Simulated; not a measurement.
**AlP: a line through a two-coordinate scan**

How does the energy of AlP (P6_3mc, No. 186; 4 atoms in the cell) vary with volume per atom, at c/a of the conventional cell = 1.642?

Method: DFT PBEsol, scalar-relativistic, plane waves, PAW.

17 further runs of the same task are left out: 17 set aside as unsound or not needed.

### 1 The structure to begin with

It takes space group P6_3mc (No. 186, hexagonal). The conventional cell has a = 3.862 Å, b = 3.862 Å, c = 6.339 Å, α = 90.00°, β = 90.00°, γ = 120.00°. Al (site symmetry 3m) has 4 P at 2.37 to 2.38 Å as nearest neighbours. P (site symmetry 3m) has 4 Al at 2.37 to 2.38 Å as nearest neighbours.

Structure file:

```
Al P
1.0
     3.86168    0.00000    0.00000
    -1.93084    3.34432    0.00000
     0.00000    0.00000    6.33918
Al P
2 2
Direct
  0.33333 0.66667 0.00008
  0.66667 0.33333 0.50008
  0.33333 0.66667 0.37492
  0.66667 0.33333 0.87492
```

It goes back to an entry of the Materials Project, which need not be the stable form.

This cell was relaxed beforehand with the same method: volume 20.47 Å³/atom, gap on the mesh 1.87 eV.

### 2 The scan

The energy is mapped over volume and the cell's shape.

First coordinate, volume per atom: 7 values from 18.01 to 22.92 Å³. Second coordinate, c/a of the conventional cell: 7 values from 1.515 to 1.779.

Relaxed at each point: the atoms inside the fixed cell. Energies count from the relaxed crystal. Points are written as (first, second).

### 3 Grid point (18.01 Å³, 1.642)

The input, input.yaml:

```yaml
crystal:
  lattice:
    - [3.7005837661, 0.0, 0.0]
    - [-1.8502918831, 3.2047995502, 0.0]
    - [0.0, 0.0, 6.0747261868]
  atoms:
    - { symbol: Al, position: [0.3333333333, 0.6666666667, 7.94283e-05] }
    - { symbol: Al, position: [0.6666666667, 0.3333333333, 0.5000794283] }
    - { symbol: P, position: [0.3333333333, 0.6666666667, 0.3749205717] }
    - { symbol: P, position: [0.6666666667, 0.3333333333, 0.8749205717] }
basis:
  ecutwfc: 420
kpoints:
  mp_grid: { grid: [9, 9, 6] }
hamiltonian:
  xc: pbesol
  pseudopotentials: { kind: paw, paw: { folder: soft_1 } }
scf:
  occupations: { method: gaussian, width: 0.05 }
output:
  forces: true
  stress: true
  eigenvalues: true
relax:
  adjacent_minimum: "off"
  f_tol: 0.01
  max_steps: 30
```

Command:

```sh
$ dft run input.yaml --threads 1 --pin off --max-ram 2048MiB --backend cpu --events-out ev --progress --plain --runs-dir out
```

Standard output, shortened:

```text
Warning: <dir> the record states the generating functional pbe (its physics header spells it `PBE`), which answers neither for hamiltonian.xc's functional nor for the pbesol family's — results may be inconsistent (PPs are generated against a specific XC)
[...]
Warning: output.stress: scf.convergence.dr2_threshold = 1e-7 eV (the SCF's general default) is looser than the 4e-10 eV advised for a printed stress (1e-10 eV for each atom of the cell: 4). What an SCF threshold leaves in a stress goes as its square root, and in the free energy as the [...]
Warning: RAYON_NUM_THREADS=1 ignored (pool sized by the plan → 1); use --threads N
[...]
Pseudopotentials: kind: paw
Pseudopotential: Al, paw, valence charge 3, recommended cutoff 420 eV (normal), <dir>
Pseudopotential: P, paw, valence charge 5, recommended cutoff 420 eV (normal), <dir>
Functional definition: PBEsol
[...]
Crystal: 4 atoms, lattice volume = 72.044 Å³
Basis set: ecut = 420 eV, 1389 PW (Γ), exchange–correlation on 50×50×90 points (8 copies of the dense FFT grid, shifted against one another)
Bands: 12, of which v1, the nominal top of the filled ones, is band 8 counted from 1 (7 counted from 0)
Symmetry: 12 space group operations
Space group: P63mc (ITA 186), of the structure as read, at distance tolerance 4.2e-5 Å
k-points: 48 of 486 (time reversal used)
[...]
SCF iter   1: F=—  HF=-2531.847243 eV  |F-HF|=—  |Δ(HF+E_count)|=         —  Δρ=5.03e-2  dr2=2.20e0  ethr=3.10e-3  ⟨swp⟩=7.2  Hψ=4654  notcnv=0
[...]
relax step   1: F+E_penalty+E_count = -2531.06675048 eV  Δ(F+E_penalty+E_count) = +0.000e0 eV  max|allowed force component| = 2.529e-2 eV/Å  Δτ_max = 0.0000 Å  (6 SCF iters, dr2 threshold 2.50e-6 eV, accepted)
[...]
relax step   2: F+E_penalty+E_count = -2531.06679067 eV  Δ(F+E_penalty+E_count) = -4.020e-5 eV  max|allowed force component| = 1.078e-2 eV/Å  Δτ_max = 0.0006 Å  (3 SCF iters, accepted)
[...]
relax step   3: F+E_penalty+E_count = -2531.06679948 eV  Δ(F+E_penalty+E_count) = -8.812e-6 eV  max|allowed force component| = 1.076e-4 eV/Å  Δτ_max = 0.0004 Å  (3 SCF iters, accepted)
SCF converged after 3 iterations
Free energy (F): -2531.066799 eV
[...]
E sigma→0 (E₀):  -2531.066799 eV
Fermi energy:    7.205658 eV
[...]
--- Forces (eV/Å), atoms counted from 1 ---
  atom   1  Al     0.00000000    -0.00000000    -0.00011398
  atom   2  Al    -0.00000000     0.00000000    -0.00011398
  atom   3  P      0.00000000    -0.00000000     0.00010123
  atom   4  P      0.00000000     0.00000000     0.00010123
[...]
--- Stress (GPa, compression-positive) ---
       14.247276       0.000000       0.000000
        0.000000      14.247276       0.000000
        0.000000      -0.000000      14.556746
  P = ⅓ Tr σ = 14.3504 GPa (143.504 kbar)
--- Band table (eV; the first three rows and the last of 48) ---
  k-point 0: bands = ["-6.0599", "-4.0398", "0.0380", "5.3009", "5.3009", "6.2045", "6.3485", "6.3485", "9.0783", "10.5234", "10.6282", "10.6282"]
[...]
--- Relaxed structure (3 steps of the walk, 3 accepted, 0 SCFs on fresh bases) ---
  F+E_penalty+E_count = -2531.06679948 eV   max|allowed force component| = 1.076e-4 eV/Å
  atoms:
    - { symbol: Al, position: [0.33333333333333337, 0.6666666666666666, 0.00023886125739547135] }
    - { symbol: Al, position: [0.6666666666666666, 0.3333333333333333, 0.5002388612573955] }
    - { symbol: P, position: [0.33333333333333337, 0.6666666666666666, 0.3747611387426045] }
    - { symbol: P, position: [0.6666666666666666, 0.3333333333333333, 0.8747611387426047] }
```

Run time: 4.6 s. Hardware: 1 thread of AMD EPYC 9R45 (Zen 5), shared host; peak memory 0.43 GiB.

Step by step:

```csv
step,energy from step 1 (eV/cell),largest force component (eV/Å)
1,0.0000,0.0253
2,0.0000,0.0108
3,0.0000,0.0001
```

Step 1 is the start.

That is 99 meV/atom from the zero.

### 4 The run at (18.83 Å³, 1.642)

Changes to input.yaml since step 3:

```diff
@@ -2,5 +2,5 @@
   lattice:
-    - [3.7005837661, 0.0, 0.0]
-    - [-1.8502918831, 3.2047995502, 0.0]
-    - [0.0, 0.0, 6.0747261868]
+    - [3.7558456588, 0.0, 0.0]
+    - [-1.8779228294, 3.2526577532, 0.0]
+    - [0.0, 0.0, 6.1654418381]
   atoms:
```

Command:

```sh
$ dft run input.yaml --threads 1 --pin off --max-ram 2048MiB --backend cpu --events-out ev --progress --plain --runs-dir out
```

Standard output, shortened:

```text
[...]
relax step   2: F+E_penalty+E_count = -2531.29882287 eV  Δ(F+E_penalty+E_count) = -1.750e-5 eV  max|allowed force component| = 6.788e-3 eV/Å  Δτ_max = 0.0004 Å  (2 SCF iters, accepted)
SCF converged after 2 iterations
Free energy (F): -2531.298823 eV
[...]
E sigma→0 (E₀):  -2531.298823 eV
Fermi energy:    6.756769 eV
[...]
--- Forces (eV/Å), atoms counted from 1 ---
  atom   1  Al     0.00000000    -0.00000000     0.00675540
  atom   2  Al     0.00000000     0.00000000     0.00675540
  atom   3  P     -0.00000000    -0.00000000    -0.00682106
  atom   4  P      0.00000000     0.00000000    -0.00682106
[...]
--- Stress (GPa, compression-positive) ---
        8.501026       0.000000       0.000000
        0.000000       8.501026      -0.000000
        0.000000       0.000000       8.632396
  P = ⅓ Tr σ = 8.5448 GPa (85.448 kbar)
--- Band table (eV; the first three rows and the last of 48) ---
  k-point 0: bands = ["-6.2455", "-4.3471", "-0.2049", "4.8625", "4.8625", "5.7381", "5.8695", "5.8695", "8.4601", "9.7119", "10.1175", "10.1175"]
[...]
--- Relaxed structure (2 steps of the walk, 2 accepted, 0 SCFs on fresh bases) ---
  F+E_penalty+E_count = -2531.29882287 eV   max|allowed force component| = 6.788e-3 eV/Å
  atoms:
    - { symbol: Al, position: [0.33333333333333326, 0.6666666666666665, 0.00014203209278125842] }
    - { symbol: Al, position: [0.6666666666666665, 0.33333333333333326, 0.5001420320927812] }
    - { symbol: P, position: [0.33333333333333326, 0.6666666666666665, 0.3748579679072187] }
    - { symbol: P, position: [0.6666666666666665, 0.33333333333333326, 0.8748579679072187] }
```

Wall time 3.4 s (1 thread of AMD EPYC 9R45 (Zen 5), shared host); peak memory 0.43 GiB.

On the map this point reads 41 meV/atom.

### 5 The run at (19.65 Å³, 1.642)

Changes to input.yaml since step 4:

```diff
@@ -2,5 +2,5 @@
   lattice:
-    - [3.7558456588, 0.0, 0.0]
-    - [-1.8779228294, 3.2526577532, 0.0]
-    - [0.0, 0.0, 6.1654418381]
+    - [3.8094628884, 0.0, 0.0]
+    - [-1.9047314442, 3.2990916361, 0.0]
+    - [0.0, 0.0, 6.2534576781]
   atoms:
```

Command:

```sh
$ dft run input.yaml --threads 1 --pin off --max-ram 2048MiB --backend cpu --events-out ev --progress --plain --runs-dir out
```

Standard output, shortened:

```text
[...]
relax step   2: F+E_penalty+E_count = -2531.42345398 eV  Δ(F+E_penalty+E_count) = -4.958e-8 eV  max|allowed force component| = 7.345e-3 eV/Å  Δτ_max = 0.0000 Å  (2 SCF iters, accepted)
SCF converged after 2 iterations
Free energy (F): -2531.423454 eV
[...]
E sigma→0 (E₀):  -2531.423454 eV
Fermi energy:    6.342025 eV
[...]
--- Forces (eV/Å), atoms counted from 1 ---
  atom   1  Al     0.00000000     0.00000000     0.00735187
  atom   2  Al    -0.00000000    -0.00000000     0.00735187
  atom   3  P      0.00000000     0.00000000    -0.00733887
  atom   4  P     -0.00000000    -0.00000000    -0.00733887
[...]
--- Stress (GPa, compression-positive) ---
        3.810196       0.000000      -0.000000
       -0.000000       3.810196       0.000000
       -0.000000       0.000000       3.848034
  P = ⅓ Tr σ = 3.8228 GPa (38.228 kbar)
--- Band table (eV; the first three rows and the last of 48) ---
  k-point 0: bands = ["-6.4163", "-4.6296", "-0.4294", "4.4614", "4.4614", "5.3090", "5.4302", "5.4302", "7.8867", "8.9333", "9.6450", "9.6450"]
[...]
--- Relaxed structure (2 steps of the walk, 2 accepted, 0 SCFs on fresh bases) ---
  F+E_penalty+E_count = -2531.42345398 eV   max|allowed force component| = 7.345e-3 eV/Å
  atoms:
    - { symbol: Al, position: [0.3333333333333333, 0.6666666666666666, 7.94283e-5] }
    - { symbol: Al, position: [0.6666666666666665, 0.3333333333333333, 0.5000794283] }
    - { symbol: P, position: [0.3333333333333333, 0.6666666666666666, 0.3749205716999999] }
    - { symbol: P, position: [0.6666666666666665, 0.3333333333333333, 0.8749205716999999] }
```

It took 3.6 s on 1 thread of AMD EPYC 9R45 (Zen 5), shared host; peak memory 0.42 GiB.

That is 9 meV/atom from the zero.

### 6 The run at (20.47 Å³, 1.642)

Changes to input.yaml since step 5:

```diff
@@ -2,5 +2,5 @@
   lattice:
-    - [3.8094628884, 0.0, 0.0]
-    - [-1.9047314442, 3.2990916361, 0.0]
-    - [0.0, 0.0, 6.2534576781]
+    - [3.8616839377, 0.0, 0.0]
+    - [-1.9308419689, 3.3443163914, 0.0]
+    - [0.0, 0.0, 6.339181606]
   atoms:
```

Command:

```sh
$ dft run input.yaml --threads 1 --pin off --max-ram 2048MiB --backend cpu --events-out ev --progress --plain --runs-dir out
```

Standard output, shortened:

```text
Warning: <dir> the record states the generating functional pbe (its physics header spells it `PBE`), which answers neither for hamiltonian.xc's functional nor for the pbesol family's — results may be inconsistent (PPs are generated against a specific XC)
[...]
Warning: output.stress: scf.convergence.dr2_threshold = 1e-7 eV (the SCF's general default) is looser than the 4e-10 eV advised for a printed stress (1e-10 eV for each atom of the cell: 4). What an SCF threshold leaves in a stress goes as its square root, and in the free energy as the [...]
Warning: RAYON_NUM_THREADS=1 ignored (pool sized by the plan → 1); use --threads N
[...]
[... 4 set-up lines as earlier in the session ...]
[...]
Crystal: 4 atoms, lattice volume = 81.869 Å³
Basis set: ecut = 420 eV, 1617 PW (Γ), exchange–correlation on 54×54×90 points (8 copies of the dense FFT grid, shifted against one another)
Bands: 12, of which v1, the nominal top of the filled ones, is band 8 counted from 1 (7 counted from 0)
[...]
SCF converged after 2 iterations
Free energy (F): -2531.460885 eV
[...]
E sigma→0 (E₀):  -2531.460885 eV
Fermi energy:    5.957522 eV
[...]
--- Forces (eV/Å), atoms counted from 1 ---
  atom   1  Al    -0.00000000     0.00000000    -0.00028916
  atom   2  Al     0.00000000    -0.00000000    -0.00028916
  atom   3  P     -0.00000000     0.00000000     0.00030011
  atom   4  P      0.00000000    -0.00000000     0.00030011
[...]
--- Stress (GPa, compression-positive) ---
       -0.036563      -0.000000       0.000000
       -0.000000      -0.036563       0.000000
        0.000000       0.000000      -0.019130
  P = ⅓ Tr σ = -0.0308 GPa (-0.308 kbar)
--- Band table (eV; the first three rows and the last of 48) ---
  k-point 0: bands = ["-6.5748", "-4.8907", "-0.6394", "4.0927", "4.0927", "4.9105", "5.0258", "5.0258", "7.3523", "8.1952", "9.2051", "9.2051"]
[...]
--- Relaxed structure (2 steps of the walk, 2 accepted, 0 SCFs on fresh bases) ---
  F+E_penalty+E_count = -2531.46088471 eV   max|allowed force component| = 2.946e-4 eV/Å
  atoms:
    - { symbol: Al, position: [0.3333333333333333, 0.6666666666666666, 7.942829999999999e-5] }
    - { symbol: Al, position: [0.6666666666666665, 0.3333333333333333, 0.5000794283] }
    - { symbol: P, position: [0.3333333333333333, 0.6666666666666666, 0.3749205716999999] }
    - { symbol: P, position: [0.6666666666666665, 0.3333333333333333, 0.8749205717] }
```

It took 3.5 s on 1 thread of AMD EPYC 9R45 (Zen 5), shared host; peak memory 0.43 GiB.

The steps of the relaxation:

```
step  E - E(step 1) (eV/cell)  largest force component (eV/Å)
   1                   0.0000                          0.0004
   2                   0.0000                          0.0003
```

Step 1 is the start.

That is 0 meV/atom from the zero.

### 7 Point (21.29 Å³, 1.642)

Changes to input.yaml since step 6:

```diff
@@ -2,5 +2,5 @@
   lattice:
-    - [3.8616839377, 0.0, 0.0]
-    - [-1.9308419689, 3.3443163914, 0.0]
-    - [0.0, 0.0, 6.339181606]
+    - [3.9125117051, 0.0, 0.0]
+    - [-1.9562558526, 3.3883345292, 0.0]
+    - [0.0, 0.0, 6.4226183795]
   atoms:
```

Command:

```sh
$ dft run input.yaml --threads 1 --pin off --max-ram 2048MiB --backend cpu --events-out ev --progress --plain --runs-dir out
```

Standard output, shortened:

```text
Warning: <dir> the record states the generating functional pbe (its physics header spells it `PBE`), which answers neither for hamiltonian.xc's functional nor for the pbesol family's — results may be inconsistent (PPs are generated against a specific XC)
[...]
Warning: output.stress: scf.convergence.dr2_threshold = 1e-7 eV (the SCF's general default) is looser than the 4e-10 eV advised for a printed stress (1e-10 eV for each atom of the cell: 4). What an SCF threshold leaves in a stress goes as its square root, and in the free energy as the [...]
Warning: RAYON_NUM_THREADS=1 ignored (pool sized by the plan → 1); use --threads N
[...]
[... 4 set-up lines as earlier in the session ...]
[...]
Crystal: 4 atoms, lattice volume = 85.144 Å³
Basis set: ecut = 420 eV, 1689 PW (Γ), exchange–correlation on 54×54×90 points (8 copies of the dense FFT grid, shifted against one another)
Bands: 12, of which v1, the nominal top of the filled ones, is band 8 counted from 1 (7 counted from 0)
[...]
SCF converged after 2 iterations
Free energy (F): -2531.427091 eV
[...]
E sigma→0 (E₀):  -2531.427091 eV
Fermi energy:    5.599637 eV
[...]
--- Forces (eV/Å), atoms counted from 1 ---
  atom   1  Al    -0.00000000    -0.00000000    -0.00711584
  atom   2  Al     0.00000000     0.00000000    -0.00711584
  atom   3  P     -0.00000000    -0.00000000     0.00712577
  atom   4  P      0.00000000     0.00000000     0.00712577
[...]
--- Stress (GPa, compression-positive) ---
       -3.168146      -0.000000       0.000000
        0.000000      -3.168146       0.000000
        0.000000       0.000000      -3.166880
  P = ⅓ Tr σ = -3.1677 GPa (-31.677 kbar)
--- Band table (eV; the first three rows and the last of 48) ---
  k-point 0: bands = ["-6.7222", "-5.1332", "-0.8348", "3.7524", "3.7524", "4.5420", "4.6517", "4.6517", "6.8535", "7.5004", "8.7950", "8.7950"]
[...]
--- Relaxed structure (2 steps of the walk, 2 accepted, 0 SCFs on fresh bases) ---
  F+E_penalty+E_count = -2531.42709062 eV   max|allowed force component| = 7.121e-3 eV/Å
  atoms:
    - { symbol: Al, position: [0.33333333333333337, 0.6666666666666667, 7.94283e-5] }
    - { symbol: Al, position: [0.6666666666666667, 0.3333333333333334, 0.5000794283] }
    - { symbol: P, position: [0.33333333333333337, 0.6666666666666667, 0.3749205717] }
    - { symbol: P, position: [0.6666666666666667, 0.3333333333333334, 0.8749205717000001] }
```

It took 3.7 s on 1 thread of AMD EPYC 9R45 (Zen 5), shared host; peak memory 0.42 GiB.

Step by step:

```csv
step,energy from step 1 (eV/cell),largest force component (eV/Å)
1,0.0000,0.0072
2,0.0000,0.0071
```

Step 1 is the start.

On the map this point reads 8 meV/atom.

### 8 Grid point (22.11 Å³, 1.642)

Changes to input.yaml since step 7:

```diff
@@ -2,5 +2,5 @@
   lattice:
-    - [3.9125117051, 0.0, 0.0]
-    - [-1.9562558526, 3.3883345292, 0.0]
-    - [0.0, 0.0, 6.4226183795]
+    - [3.9620608113, 0.0, 0.0]
+    - [-1.9810304057, 3.4312453139, 0.0]
+    - [0.0, 0.0, 6.5039561554]
   atoms:
```

Command:

```sh
$ dft run input.yaml --threads 1 --pin off --max-ram 2048MiB --backend cpu --events-out ev --progress --plain --runs-dir out
```

Standard output, shortened:

```text
Warning: <dir> the record states the generating functional pbe (its physics header spells it `PBE`), which answers neither for hamiltonian.xc's functional nor for the pbesol family's — results may be inconsistent (PPs are generated against a specific XC)
[...]
Warning: output.stress: scf.convergence.dr2_threshold = 1e-7 eV (the SCF's general default) is looser than the 4e-10 eV advised for a printed stress (1e-10 eV for each atom of the cell: 4). What an SCF threshold leaves in a stress goes as its square root, and in the free energy as the [...]
Warning: RAYON_NUM_THREADS=1 ignored (pool sized by the plan → 1); use --threads N
[...]
[... 4 set-up lines as earlier in the session ...]
[...]
Crystal: 4 atoms, lattice volume = 88.420 Å³
Basis set: ecut = 420 eV, 1761 PW (Γ), exchange–correlation on 54×54×90 points (8 copies of the dense FFT grid, shifted against one another)
Bands: 12, of which v1, the nominal top of the filled ones, is band 8 counted from 1 (7 counted from 0)
[...]
SCF converged after 3 iterations
Free energy (F): -2531.335356 eV
[...]
E sigma→0 (E₀):  -2531.335356 eV
Fermi energy:    5.264071 eV
[...]
--- Forces (eV/Å), atoms counted from 1 ---
  atom   1  Al     0.00000000     0.00000000    -0.00476165
  atom   2  Al    -0.00000000     0.00000000    -0.00476165
  atom   3  P      0.00000000     0.00000000     0.00478851
  atom   4  P     -0.00000000    -0.00000000     0.00478851
[...]
--- Stress (GPa, compression-positive) ---
       -5.702060      -0.000000       0.000000
       -0.000000      -5.702060       0.000000
        0.000000       0.000000      -5.749135
  P = ⅓ Tr σ = -5.7178 GPa (-57.178 kbar)
--- Band table (eV; the first three rows and the last of 48) ---
  k-point 0: bands = ["-6.8601", "-5.3599", "-1.0147", "3.4362", "3.4362", "4.2035", "4.3031", "4.3031", "6.3855", "6.8476", "8.4111", "8.4111"]
[...]
--- Relaxed structure (2 steps of the walk, 2 accepted, 0 SCFs on fresh bases) ---
  F+E_penalty+E_count = -2531.33535623 eV   max|allowed force component| = 4.775e-3 eV/Å
  atoms:
    - { symbol: Al, position: [0.3333333333333332, 0.6666666666666665, -1.802516971630822e-6] }
    - { symbol: Al, position: [0.6666666666666665, 0.33333333333333326, 0.4999981974830284] }
    - { symbol: P, position: [0.3333333333333332, 0.6666666666666665, 0.3750018025169716] }
    - { symbol: P, position: [0.6666666666666665, 0.33333333333333326, 0.8750018025169718] }
```

It took 3.9 s on 1 thread of AMD EPYC 9R45 (Zen 5), shared host; peak memory 0.43 GiB.

Step by step:

| step | energy from step 1 (eV/cell) | largest force component (eV/Å) |
| --- | --- | --- |
| 1 | 0.0000 | 0.0133 |
| 2 | 0.0000 | 0.0048 |

Step 1 is the start.

That is 31 meV/atom from the zero.

### 9 What came out

```
volume per atom (Å³)  step  energy (meV/atom)  slope (meV/atom per Å³)  pressure (GPa)  band gap on the k-mesh (eV)
               18.01     3                 99                      −90            14.3                         1.72
               18.83     4                 41                      −53             8.5                         1.78
               19.65     5                  9                      −24             3.8                         1.82
               20.47     6                  0                        0             0.0                         1.86
               21.29     7                  8                       20            −3.2                         1.90
               22.11     8                 31                       36            −5.7                         1.92
               22.92     –                 66                       49            −7.8                         1.93
```

Energies count from the relaxed crystal. Rows without a step come from runs not printed here or follow by symmetry. Slopes come from the forces (and the stress, where the cell changes), not from differences of energies.

The lowest point of the line is at 20.47 Å³, 0 meV/atom from the zero. Energies and slopes round the minimum, fitted together, put the minimum at 20.459 Å³, with a curvature of about 27 meV/atom per (Å³)². V·d²E/dV² there is about 87 GPa, a bulk modulus under this line's constraint. The well is lopsided: two grid steps out, the energy rises by 41 meV/atom towards smaller values and 31 meV/atom towards larger ones. The highest point computed, at 18.01 Å³, lies 99 meV/atom above the lowest. This is one cut through a surface in two coordinates; it holds the lowest point sampled, which need not be a minimum.

The gaps are Kohn-Sham values of a semilocal functional, not quasiparticle or optical gaps. Such gaps usually fall short of the measured ones.
